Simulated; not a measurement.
Cell and atoms are relaxed with the symmetry kept. Start:

```
Si Ru
1.0
     2.91612    0.00000    0.00000
     0.00000    2.91612    0.00000
     0.00000    0.00000    2.91612
Si Ru
1 1
Direct
  0.50000 0.50000 0.50000
  0.00000 0.00000 0.00000
```

Computed with DFT r2SCAN, scalar-relativistic, plane waves, PAW.

Cutoff 500 eV; k points 14×14×14 on the computed 2-atom cell (Γ-centred); Gaussian smearing, width 0.10 eV; no spin polarisation.

Problem. What does it relax to?

Solution. The volume decreases by 0.04 Å³/atom to 12.36 Å³/atom, and the energy falls by 0.1 meV/atom. Final structure:
```
Si Ru
1.0
     2.91304    0.00000    0.00000
     0.00000    2.91304    0.00000
     0.00000    0.00000    2.91304
Si Ru
1 1
Direct
  0.50000 0.50000 0.50000
  0.00000 0.00000 0.00000
```

Course of the relaxation (steps run on the plane waves of an earlier cell, and the basis is chosen afresh near the end, so energy and pressure can step there; trial steps that raised the energy were taken back; energies are free energies):

```tsv
step	E − E_final (meV/atom)	P (GPa)	V (Å³/atom)
1	0.1	-0.89	12.40
2	0.0	0.18	12.35
3	0.0	0.00	12.36
4	0.0	0.00	12.36
```

Timing: a run of the r2SCAN cell relaxation behind this (2 atoms in its input) took 14 s on one thread of Intel Xeon Platinum 8488C (Sapphire Rapids). Command: `dft run input.yaml --threads 1 --pin off --max-ram 2560MiB --backend cpu --events-out ev --progress --plain --runs-dir out`. The host was shared, and the program was a development build.
